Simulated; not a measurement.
# Orbital-resolved density of states of SrGaSnH

```xyz
4
Lattice="4.4829 0.0000 0.0000 -2.2415 3.8823 0.0000 0.0000 0.0000 5.1912" Properties=species:S:1:pos:R:3 pbc="T T T"
Sr    0.0000    0.0000    0.0000
Ga    2.2415    1.2941    3.1178
Sn    0.0000    2.5882    2.3469
H     2.2415    1.2941    4.8621
```

Atoms are numbered in the order listed.

The cell comes from COD entry 4124022, which wasn't checked; take it as a given geometry.

Spin–orbit coupling is left out, though it moves levels of the heavy atoms by tenths of an eV or more.

These are results of an electronic-structure code, DFT, LDA, all-electron LAPW, scalar-relativistic, not measurements.

Settings: a Γ-centred 7×7×5 k mesh, Fermi–Dirac smearing of 0.03 eV, basis error target 1 meV/atom, no spin polarisation.

States per eV for one atom of each kind, in 0.4 eV bins named by their centres, from the valence-band top, projected on a minimal set of Löwdin-orthogonalised atomic shells; orbitals are real harmonics on the Cartesian axes, equal curves share a column, and empty bins are left out, as is all above 3.7 eV, near the top of the computed bands.

Ga2 4p:

```
# E all pz px=py
-9.4 0.03 0.00 0.01
-9.0 0.08 0.00 0.04
-8.6 0.11 0.00 0.05
-8.2 0.17 0.00 0.08
-7.8 0.12 0.00 0.06
-7.0 0.05 0.00 0.02
-6.6 0.32 0.06 0.13
-6.2 0.37 0.19 0.09
-5.8 0.25 0.18 0.04
-5.4 0.12 0.09 0.01
-5.0 0.02 0.02 0.00
-4.2 0.25 0.21 0.02
-3.8 0.39 0.31 0.04
-3.4 0.53 0.33 0.10
-3.0 0.34 0.13 0.11
-2.6 0.43 0.07 0.18
-2.2 0.51 0.03 0.24
-1.8 0.53 0.02 0.26
-1.4 0.58 0.05 0.27
-1.0 0.42 0.04 0.19
-0.6 0.20 0.00 0.10
-0.2 0.02 0.00 0.01
0.6 0.09 0.06 0.02
1.0 0.34 0.17 0.09
1.4 0.50 0.21 0.15
1.8 0.53 0.16 0.18
2.2 0.52 0.17 0.17
2.6 0.51 0.15 0.18
3.0 0.49 0.12 0.19
3.4 0.56 0.11 0.23
```

Sn3 5p:

```
# E all pz px=py
-9.4 0.03 0.01 0.01
-9.0 0.06 0.01 0.03
-8.6 0.09 0.01 0.04
-8.2 0.14 0.00 0.07
-7.8 0.11 0.00 0.05
-7.0 0.02 0.00 0.01
-6.6 0.15 0.00 0.07
-6.2 0.12 0.03 0.05
-5.8 0.06 0.03 0.02
-5.4 0.02 0.01 0.00
-4.2 0.19 0.01 0.09
-3.8 0.34 0.02 0.16
-3.4 0.51 0.04 0.23
-3.0 0.37 0.03 0.17
-2.6 0.49 0.04 0.22
-2.2 0.66 0.13 0.27
-1.8 1.01 0.49 0.26
-1.4 1.93 1.45 0.24
-1.0 1.29 0.91 0.19
-0.6 0.28 0.06 0.11
-0.2 0.02 0.00 0.01
0.6 0.06 0.03 0.02
1.0 0.29 0.09 0.10
1.4 0.49 0.11 0.19
1.8 0.37 0.07 0.15
2.2 0.31 0.06 0.12
2.6 0.49 0.08 0.20
3.0 0.42 0.09 0.17
3.4 0.45 0.12 0.17
```

Sr1 5s:

```
# E all
-9.8 0.02
-9.4 0.09
-9.0 0.07
-8.6 0.04
-8.2 0.03
-7.8 0.01
-6.6 0.02
-6.2 0.06
-5.8 0.04
-5.4 0.01
-4.2 0.01
-3.8 0.02
-3.4 0.03
-3.0 0.03
-2.6 0.04
-2.2 0.05
-1.8 0.07
-1.4 0.11
-1.0 0.05
-0.6 0.01
0.6 0.03
1.0 0.08
1.4 0.19
1.8 0.31
2.2 0.20
2.6 0.32
3.0 0.18
3.4 0.12
```

Ga2 4s:

```
# E all
-9.8 0.03
-9.4 0.21
-9.0 0.28
-8.6 0.31
-8.2 0.45
-7.8 0.31
-7.0 0.05
-6.6 0.29
-6.2 0.23
-5.8 0.11
-5.4 0.04
-4.2 0.04
-3.8 0.09
-3.4 0.11
-3.0 0.09
-2.6 0.09
-2.2 0.09
-1.8 0.05
-1.4 0.05
-1.0 0.03
0.6 0.07
1.0 0.26
1.4 0.37
1.8 0.16
2.2 0.11
2.6 0.16
3.0 0.09
3.4 0.06
```

Sn3 5s:

```
# E all
-9.8 0.03
-9.4 0.23
-9.0 0.31
-8.6 0.34
-8.2 0.49
-7.8 0.33
-7.0 0.09
-6.6 0.49
-6.2 0.42
-5.8 0.25
-5.4 0.12
-5.0 0.02
-4.2 0.01
-3.8 0.02
-3.4 0.04
-3.0 0.03
-2.6 0.04
-2.2 0.05
-1.8 0.05
-1.4 0.08
-1.0 0.04
0.6 0.04
1.0 0.14
1.4 0.15
1.8 0.14
2.2 0.12
2.6 0.10
3.0 0.09
3.4 0.10
```

H4 1s:

```
# E all
-9.8 0.01
-9.4 0.04
-9.0 0.05
-8.6 0.06
-8.2 0.11
-7.8 0.09
-7.0 0.03
-6.6 0.23
-6.2 0.37
-5.8 0.30
-5.4 0.16
-5.0 0.03
-4.2 0.20
-3.8 0.29
-3.4 0.35
-3.0 0.12
-2.6 0.07
-2.2 0.05
-1.8 0.07
-1.4 0.19
-1.0 0.19
-0.6 0.03
0.6 0.02
1.0 0.09
1.4 0.15
1.8 0.07
2.2 0.08
2.6 0.10
3.0 0.06
3.4 0.04
```

Timing: the run behind this (4 atoms in its input) needed 62 s of wall time on one thread of Intel Xeon 6975P-C (Granite Rapids), with a peak memory of 0.56 GiB. The command was `dft run input.yaml --threads 1 --pin off --max-ram 4096MiB --backend cpu --events-out ev --progress --plain --runs-dir out`. The host was shared, and the program was a development build.
